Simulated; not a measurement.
**AlIr: zone-centre modes under pressure**

AlIr, Pm-3m, a = 3.017 Å. The structure is a Materials Project entry; whether it is the stable form wasn't checked. The program: PBE, PAW, 420 eV, Γ-centred 14×14×14 mesh on 2 atoms, Fermi-Dirac smearing 0.15 eV; no spin polarisation. Cell and atoms are relaxed at each pressure with the symmetry kept; optical modes at Γ by linear response, in cm⁻¹, the highest.

```tsv
P (GPa)	V (Å³/atom)	ω1
0	13.727	277.9
5	13.443	?
15	12.958	317.2
```

**Question.** Get the mode's Grüneisen parameter γ = −d ln ω/d ln V from the other rows and predict the missing frequency.

**Answer.** ln(V/V0) = 0.0000, -0.0209, -0.0577; a line through ln(ω/ω0) of the 2 known rows gives ω1: γ = 2.292, predicted 291.5, computed 292.1. The miss is 0.2 %, or 4 % of the shift under pressure, so a constant γ serves at that level. In a metal these frequencies hang on the mesh and smearing.

Spin–orbit coupling is left out, which can shift energies with elements as heavy as these.

Timing: 3 timed runs behind this (PBE phonon) took 15 to 18 s of wall time each, on one thread (processor not recorded). The program was a development build.
